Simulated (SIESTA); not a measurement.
Runs of SIESTA 5.4.2 on NbRu3. It takes space group P-6m2 (No. 187, hexagonal). Conventional cell: a = 2.775 Å, b = 2.775 Å, c = 9.013 Å, α = 90.00°, β = 90.00°, γ = 120.00°. Around Ru (site symmetry 3m) lie 9 Ru at 2.66 to 2.78 Å and 3 Nb at 2.88 Å. Around Ru (site symmetry -6m2) lie 12 Ru at 2.66 to 2.78 Å. Nb (site symmetry -6m2) has 6 Nb at 2.78 Å and 6 Ru at 2.88 Å as nearest neighbours. The cell comes from a database or a generator and needn't be the stable form of this composition.

| task | level | potentials or basis | cell | gap on the mesh (eV) | pressure (GPa) | V0 of scaled cells (Å³/atom) | B0 (GPa) | largest force (eV/Å) |
| --- | --- | --- | --- | --- | --- | --- | --- | --- |
| single point | PBEsol | PseudoDojo 0.4 standard (PBEsol files), DZP (energy shift 0.003 Ry; two zetas on semicore shells) | atoms moved at random, drawn with an rms of 0.05 Å | none | -9.2 | - | - | 0.46 |
| equation of state | PBEsol | PseudoDojo 0.4 standard (PBEsol files), DZP (energy shift 0.003 Ry; two zetas on semicore shells) | as given | - | - | 14.52 | (a) | - |
| equation of state | LDA | PseudoDojo 0.4 standard (LDA files), DZP (energy shift 0.003 Ry; two zetas on semicore shells) | as given | - | - | 14.27 | 305 | - |
| band structure | LDA | PseudoDojo 0.4 standard (LDA files), DZP (energy shift 0.003 Ry; two zetas on semicore shells) | as given | none | (b) | - | - | 0.16 |
| single point | PBEsol | PseudoDojo 0.4 standard (PBEsol files), DZP (energy shift 0.003 Ry; two zetas on semicore shells) | as given | none | (c) | - | - | 0.10 |

Alike in all rows: no spin polarisation; k mesh 11 × 11 × 3; smearing fermi-dirac 0.05 eV; grid cutoff 800 Ry; energy shift 0.003 Ry.

Q: Fill in the values left out.

A: (a) 289; (b) -14.0; (c) -9.1.

Caveats: the basis of atomic orbitals isn't converged, which shifts pressures, moduli and gaps; the cell was scaled at fixed shape and fractional positions, which overstates the stiffness of a crystal with free parameters, most of all of layers and chains (some runs).

A k mesh can miss the band edges, and the runs leave out spin-orbit coupling on Nb, Ru.

A gap of «none» marks a metal or a gap under the smearing width.

Wall times with 4 atoms in the input: LDA band structure, 2.7 min; PBEsol single point (2 runs), 2.9 to 3.6 min each; LDA equation of state, 21 min; PBEsol equation of state, 25 min. They ran on one thread of Intel Xeon 6975P-C (Granite Rapids). The times give a sense of scale, and aren't a controlled comparison. The hosts were shared with other jobs, which can slow a run.
